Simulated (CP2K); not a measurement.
# W (Im-3m) in CP2K: notebook

The runs below take W through band structure, with LDA, PBEsol.

Program: CP2K 2026.2. These are calculated values, not measurements. Logs are shortened: lines on timing, memory, paths and dates and some standing lists are left out, and cuts for length are marked.

### 1 Starting point

The structure is cubic, space group Im-3m (No. 229). Conventional cell: a = 3.165 Å, b = 3.165 Å, c = 3.165 Å, α = 90.00°, β = 90.00°, γ = 90.00°. W (site symmetry m-3m) has 8 W at 2.74 Å as nearest neighbours.

### 2 Band structure, LDA

w_bands.inp reads:

```
&GLOBAL
  PROJECT w_bands
  RUN_TYPE ENERGY_FORCE
  PRINT_LEVEL LOW
&END GLOBAL
&FORCE_EVAL
  METHOD QS
  STRESS_TENSOR ANALYTICAL
  &DFT
    BASIS_SET_FILE_NAME BASIS_MOLOPT_UZH
    POTENTIAL_FILE_NAME GTH_POTENTIALS
    &MGRID
      CUTOFF 450
      REL_CUTOFF 60
      NGRIDS 5
    &END MGRID
    &QS
      METHOD GPW
      EPS_DEFAULT 1.0E-9
    &END QS
    &KPOINTS
      SCHEME MONKHORST-PACK 12 12 12
      GAMMA_CENTERED T
      SYMMETRY T
      SYMMETRY_BACKEND SPGLIB
    &END KPOINTS
    &SCF
      SCF_GUESS ATOMIC
      EPS_SCF 1.0E-6
      MAX_SCF 100
      ADDED_MOS 11
      CHOLESKY OFF
      EPS_EIGVAL 1.0E-7
      &DIAGONALIZATION ON
        ALGORITHM STANDARD
      &END DIAGONALIZATION
      &MIXING ON
        METHOD BROYDEN_MIXING
        ALPHA 0.4
        BETA 1.5
        NBUFFER 8
      &END MIXING
      &SMEAR ON
        METHOD FERMI_DIRAC
        ELECTRONIC_TEMPERATURE [K] 300.557
      &END SMEAR
    &END SCF
    &XC
      &XC_FUNCTIONAL
        &LDA_X
        &END LDA_X
        &LDA_C_PW
        &END LDA_C_PW
      &END XC_FUNCTIONAL
    &END XC
    &PRINT
      &KPOINTS ON
      &END KPOINTS
      &MULLIKEN ON
      &END MULLIKEN
      &MO ON
        ENERGIES T
        OCCUPATION_NUMBERS T
        &EACH
          QS_SCF 0
        &END EACH
        ADD_LAST NUMERIC
      &END MO
      &LOWDIN ON
      &END LOWDIN
      &HIRSHFELD ON
        SHAPE_FUNCTION DENSITY
      &END HIRSHFELD
      &BAND_STRUCTURE
        FILE_NAME bands.bs
        ADDED_MOS 6
        &KPOINT_SET
          UNITS B_VECTOR
          NPOINTS 6
          SPECIAL_POINT GAMMA 0.00000000 0.00000000 0.00000000
          SPECIAL_POINT H 0.50000000 -0.50000000 0.50000000
          SPECIAL_POINT N 0.00000000 0.00000000 0.50000000
          SPECIAL_POINT GAMMA 0.00000000 0.00000000 0.00000000
          SPECIAL_POINT P 0.25000000 0.25000000 0.25000000
          SPECIAL_POINT H 0.50000000 -0.50000000 0.50000000
        &END KPOINT_SET
        &KPOINT_SET
          UNITS B_VECTOR
          NPOINTS 6
          SPECIAL_POINT P 0.25000000 0.25000000 0.25000000
          SPECIAL_POINT N 0.00000000 0.00000000 0.50000000
        &END KPOINT_SET
      &END BAND_STRUCTURE
    &END PRINT
  &END DFT
  &SUBSYS
    &CELL
      ABC 2.7407019351 2.7407019351 2.7407019351
      ALPHA_BETA_GAMMA 109.4712206334 109.4712206344 109.4712206344
      PERIODIC XYZ
    &END CELL
    &COORD
      SCALED
      W   0.0000000000 0.0000000000 0.0000000000
    &END COORD
    &KIND W
      BASIS_SET TZVP-MOLOPT-PBE-GTH-q14
      POTENTIAL GTH-PADE-q14
    &END KIND
    &PRINT
      &ATOMIC_COORDINATES ON
      &END ATOMIC_COORDINATES
      &CELL ON
      &END CELL
    &END PRINT
  &END SUBSYS
  &PRINT
    &FORCES ON
    &END FORCES
    &STRESS_TENSOR ON
    &END STRESS_TENSOR
  &END PRINT
&END FORCE_EVAL
```

Potentials or basis: GTH_POTENTIALS W GTH-PADE-q14; TZVP-MOLOPT-PBE-GTH basis.

Started as:

```sh
$ OMP_NUM_THREADS=2 cp2k.psmp -i w_bands.inp -o w_bands.out
```

w_bands.out:

```text

 CP2K| version string:                                       CP2K version 2026.2
 CP2K| Input file name                                               w_bands.inp

 GLOBAL| Force Environment number                                              1
 GLOBAL| Basis set file name                                    BASIS_MOLOPT_UZH
 GLOBAL| Potential file name                                      GTH_POTENTIALS
 GLOBAL| MM Potential file name                                     MM_POTENTIAL
 GLOBAL| Coordinate file name                                      __STD_INPUT__
 GLOBAL| Method name                                                        CP2K
 GLOBAL| Project name                                                    w_bands
 GLOBAL| Run type                                                   ENERGY_FORCE
 GLOBAL| FFT library                                                       FFTW3
 GLOBAL| Diagonalization library                                       ScaLAPACK
 GLOBAL| Cholesky decomposition library                                ScaLAPACK
 GLOBAL| DGEMM library                                                      BLAS
 GLOBAL| Direct generalized diagonalization requested                          F
 GLOBAL| Matrix multiplication library                                 ScaLAPACK
 GLOBAL| Global print level                                                  LOW
 GLOBAL| Total number of message passing processes                             1
 GLOBAL| Number of threads for this process                                    2
 GLOBAL| CPU model name                                                  UNKNOWN

 CELL| Volume [angstrom^3]:                                            15.847601
 CELL| Vector a [angstrom]:       2.741     0.000     0.000   |a| =     2.740702
 CELL| Vector b [angstrom]:      -0.914     2.584     0.000   |b| =     2.740702
 CELL| Vector c [angstrom]:      -0.914    -1.292     2.238   |c| =     2.740702
 CELL| Angle (b,c), alpha [degree]:                                   109.471221
 CELL| Angle (a,c), beta  [degree]:                                   109.471221
 CELL| Angle (a,b), gamma [degree]:                                   109.471221
 CELL| Numerically orthorhombic:                                              NO
 CELL| Periodicity                                                           XYZ

 CELL_REF| Volume [angstrom^3]:                                        15.847601
 CELL_REF| Vector a [angstrom     2.741     0.000     0.000   |a| =     2.740702
 CELL_REF| Vector b [angstrom    -0.914     2.584     0.000   |b| =     2.740702
 CELL_REF| Vector c [angstrom    -0.914    -1.292     2.238   |c| =     2.740702
 CELL_REF| Angle (b,c), alpha [degree]:                               109.471221
 CELL_REF| Angle (a,c), beta  [degree]:                               109.471221
 CELL_REF| Angle (a,b), gamma [degree]:                               109.471221
 CELL_REF| Numerically orthorhombic:                                          NO
 CELL_REF| Periodicity                                                       XYZ

 GENERATE|  Preliminary Number of Bonds generated:                             0
 GENERATE|  Achieved consistency in connectivity generation.

 *******************************************************************************
 *******************************************************************************
 **            Copyright (C) by CP2K developers group (2000-2026)             **
 *******************************************************************************

 TOTAL NUMBERS AND MAXIMUM NUMBERS

  Total number of            - Atomic kinds:                                   1
                             - Atoms:                                          1
                             - Shell sets:                                     1
                             - Shells:                                        11
                             - Primitive Cartesian functions:                  6
                             - Cartesian basis functions:                     41
                             - Spherical basis functions:                     35

  Maximum angular momentum of- Orbital basis functions:                        3
                             - Local part of the GTH pseudopotential:          2
                             - Non-local part of the GTH pseudopotential:      4

 MODULE QUICKSTEP: ATOMIC COORDINATES IN ANGSTROM

   Atom Kind Element         X             Y             Z       Z(eff)     Mass
      1    1 W    74      0.000000      0.000000      0.000000  14.0000 183.8400

 SCF PARAMETERS         Density guess:                                    ATOMIC
                        --------------------------------------------------------
                        max_scf:                                             100
                        max_scf_history:                                       0
[... 72 lines left out ...]
 BRILLOUIN|    40           0.01389       -0.33333       -0.16667        0.16667
 [... further k-points ...]
 *******************************************************************************

 Extrapolation method: initial_guess

 Number of electrons:                                                         14
 Number of occupied orbitals:                                                  7
 Number of molecular orbitals:                                                18

 Number of orbital functions:                                                 35
 Number of independent orbital functions:                                     35

 SCF WAVEFUNCTION OPTIMIZATION

  Step     Update method      Time    Convergence         Total energy    Change
  ------------------------------------------------------------------------------
     1 NoMix/Diag. 0.40E+00    8.3    87.21986756       -68.8190699640 -6.88E+01
     2 Broy./Diag. 0.40E+00    5.1     0.72037713       -68.3348284572  4.84E-01
     3 Broy./Diag. 0.40E+00    5.2     1.30914522       -68.6647330317 -3.30E-01
     4 Broy./Diag. 0.40E+00    5.3     0.05688053       -68.6663419189 -1.61E-03
     5 Broy./Diag. 0.40E+00    5.2     0.02633750       -68.6342398551  3.21E-02
     6 Broy./Diag. 0.40E+00    5.5     0.00053727       -68.6230736545  1.12E-02
     7 Broy./Diag. 0.40E+00    5.5     0.00036636       -68.6227818588  2.92E-04
     8 Broy./Diag. 0.40E+00    5.5     0.00019404       -68.6227870063 -5.15E-06
     9 Broy./Diag. 0.40E+00    5.6     0.00006089       -68.6228085204 -2.15E-05
    10 Broy./Diag. 0.40E+00    5.5     0.00000369       -68.6228097526 -1.23E-06
    11 Broy./Diag. 0.40E+00    5.5     0.00000123       -68.6228083911  1.36E-06
    12 Broy./Diag. 0.40E+00    5.5     0.00000024       -68.6228080715  3.20E-07

  *** SCF run converged in    12 steps ***

  Electronic density on regular grids:        -13.9999999993        0.0000000007
  Core density on regular grids:               13.9999999874       -0.0000000126
  Total charge density on r-space grids:       -0.0000000119
  Total charge density g-space grids:          -0.0000000119

  Overlap energy of the core charge distribution:               0.00000000179577
  Self energy of the core charge distribution:               -102.38996145866689
  Core Hamiltonian energy:                                     23.14466444929883
  Hartree energy:                                              18.30517764052916
  Exchange-correlation energy:                                 -7.68263802503456
  Electronic entropic energy:                                  -0.00005067939467
  Fermi energy:                                                 0.58149606324653

  Total energy:                                               -68.62280807147063
  Total energy (extrapolated to T->0):                        -68.62278273177330

 MO| EIGENVALUES AND OCCUPATION NUMBERS FOR K POINT 1
 MO|
 MO|  Index      Eigenvalue [a.u.]        Eigenvalue [eV]             Occupation
 MO|      1              -2.146717             -58.415140               2.000000
 MO|      2              -0.836859             -22.772096               2.000000
 MO|      3              -0.836839             -22.771544               2.000000
 MO|      4              -0.794627             -21.622906               2.000000
 MO|      5               0.419937              11.427056               2.000000
 MO|      6               0.419938              11.427097               2.000000
[... 328 lines left out ...]
 MO|     17               1.773251              48.252626               0.000000
 MO|     18               1.985044              54.015786               0.000000
 MO| Sum:                                                              14.000000
 MO| E(Fermi):            0.581496 a.u.         15.823313 eV
 MO| Band gap:            0.184838 a.u.          5.029688 eV

 [... the levels of further k-points ...]

 !-----------------------------------------------------------------------------!
                     Mulliken Population Analysis

 #  Atom  Element  Kind  Atomic population                           Net charge
       1     W        1         14.000000                              0.000000
 # Total charge                             14.000000                  0.000000

 !-----------------------------------------------------------------------------!

 !-----------------------------------------------------------------------------!
                           Hirshfeld Charges

  #Atom  Element  Kind  Ref Charge     Population                    Net charge
      1       W      1      14.000         14.000                        -0.000

  Total Charge                                                           -0.000
 !-----------------------------------------------------------------------------!

 LOWDIN POPULATION ANALYSIS

 #  Atom  Element  Kind  Atomic population                           Net charge
       1     W        1         14.000000                              0.000000
 # Total charge                             14.000000                  0.000000

 KPOINTS| Band Structure Calculation
 KPOINTS| Number of k-point sets                                               2
 KPOINTS| Number of added MOs/bands                                            6
 KPOINTS| Number of k-points in set    1                                      31
 KPOINTS| In units of b-vector [2pi/Bohr]
 KPOINTS| Special point     1       GAMMA     0.000000     0.000000     0.000000
 KPOINTS| Special point     2           H     0.500000    -0.500000     0.500000
 KPOINTS| Special point     3           N     0.000000     0.000000     0.500000
 KPOINTS| Special point     4       GAMMA     0.000000     0.000000     0.000000
 KPOINTS| Special point     5           P     0.250000     0.250000     0.250000
 KPOINTS| Special point     6           H     0.500000    -0.500000     0.500000
 KPOINTS| Number of k-points in set    2                                       7
 KPOINTS| In units of b-vector [2pi/Bohr]
 KPOINTS| Special point     1           P     0.250000     0.250000     0.250000
 KPOINTS| Special point     2           N     0.000000     0.000000     0.500000

 ENERGY| Total FORCE_EVAL ( QS ) energy [hartree]            -68.622808064797326

 FORCES| Atomic forces [hartree/bohr]
 FORCES|   Atom     x               y               z               |f|
 FORCES|      1 -1.73128135E-13 -2.39429982E-13  1.90047680E-13   3.51309248E-13
 FORCES| Sum    -1.73128135E-13 -2.39429982E-13  1.90047680E-13
 FORCES| Total atomic force                                       3.51309248E-13

 STRESS| Analytical stress tensor [bar]
 STRESS|                        x                   y                   z
 STRESS|      x       -6.79863426366E+05   1.16668141577E+03   8.76300301158E+00
 STRESS|      y        1.16668141577E+03  -6.75806376792E+05   7.39692663240E+00
 STRESS|      z        8.76300301158E+00   7.39692663240E+00  -6.79660751148E+05
 STRESS| 1/3 Trace                                            -6.78443518102E+05
 STRESS| Determinant                                          -3.12273311302E+17

 STRESS| Eigenvectors and eigenvalues of the analytical stress tensor [bar]
 STRESS|                        1                   2                   3
 STRESS| Eigenvalues  -6.80175083127E+05  -6.79660688777E+05  -6.75494782402E+05
 STRESS|      x           0.966068514352      0.011735208974      0.258019205580
 STRESS|      y          -0.257971076274     -0.005471159799      0.966137148761
 STRESS|      z          -0.012749485643      0.999916172127      0.002258170729
```

It took 78 s on 2 threads of Arm Neoverse V2, shared host; peak memory 0.27 GiB.

What came out:

- Free energy: -1867.3216 eV
- Pressure: -67.8 GPa
- Band gap on the k mesh: none (metal or under the smearing width)

Levels at the corners of the path, in eV from the Fermi level:
| point | band 5 | band 6 | band 7 | band 8 | band 9 | band 10 |
| --- | --- | --- | --- | --- | --- | --- |
| Γ | -9.96 | -1.39 | -1.39 | -1.39 | 2.25 | 2.26 |
| H | -6.08 | -6.08 | 5.25 | 5.25 | 5.26 | 8.62 |
| N | -6.34 | -3.79 | 1.02 | 2.03 | 3.07 | 6.11 |
| Γ | -9.96 | -1.39 | -1.39 | -1.39 | 2.25 | 2.26 |
| P | -2.55 | -2.55 | -2.55 | 3.17 | 3.19 | 6.28 |
| H | -6.08 | -6.08 | 5.25 | 5.25 | 5.26 | 8.62 |
| P | -2.55 | -2.55 | -2.55 | 3.17 | 3.19 | 6.28 |
| N | -6.34 | -3.79 | 1.02 | 2.03 | 3.07 | 6.11 |

Caveat: the pressure on the cell as given is tens of GPa; spin-orbit coupling is left out, which moves the levels of the heavy elements; the basis of atomic orbitals isn't converged, which shifts pressures, moduli and gaps; the run breaks the cell's symmetry a little.

(Part 1 of 2 ends here.)
